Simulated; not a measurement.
Crystal: Ta2Se.

```
Ta Se
1.0
     3.37500    0.00000    0.00000
     0.00000    3.37500    0.00000
     0.00000    0.00000    9.83200
Ta Se
4 2
Direct
  0.00000 0.50000 0.92240
  0.50000 0.00000 0.07760
  0.00000 0.50000 0.24470
  0.50000 0.00000 0.75530
  0.00000 0.50000 0.63350
  0.50000 0.00000 0.36650
```

Program: an electronic-structure code. Alike in all runs: task band structure; potentials or basis built-in PAW; no spin polarisation; cell as given; k mesh 8 × 8 × 3; smearing fermi-dirac 0.05 eV.

Problem. Order these runs on this cell by their pressure, lowest first.
A. level LDA; cutoff (eV) 420
B. level PBEsol+U; U Ta d U = 8 eV; cutoff (eV) 420; hubbard projectors ortho-atomic (the default); double counting fll (the default)
C. level PBEsol+U; U Ta d U = 5 eV; cutoff (eV) 420; hubbard projectors ortho-atomic (the default); double counting fll (the default)
D. level r2SCAN+U; U Ta d U = 5 eV; cutoff (eV) 500; hubbard projectors ortho-atomic (the default); double counting fll (the default)
E. level r2SCAN+U; U Ta d U = 4 eV; cutoff (eV) 500; hubbard projectors ortho-atomic (the default); double counting fll (the default)

Solution. A (-6.7 GPa), C (1.7 GPa), E (4.6 GPa), D (6.6 GPa), B (12.3 GPa).

Caveats: the PAW data sets come from PBE, with cores solved anew for the run's functional, which leaves a small shift of forces and pressure; U without spin polarisation on a metal has little footing (some runs).

Not every run made on this cell is shown here.

Wall time of the runs with 6 atoms in the input: LDA band structure, 37 s on 2 threads of Intel Xeon at 2.5 GHz (Skylake/Cascade Lake); PBEsol+U band structure (2 runs), 46 to 48 s each on 2 threads of Intel Xeon at 2.5 GHz (Skylake/Cascade Lake); r2SCAN+U band structure (2 runs), 54 to 69 s each on 2 threads of Arm Neoverse V1. This isn't a like-for-like benchmark. The hosts were shared, and the program was a development build.
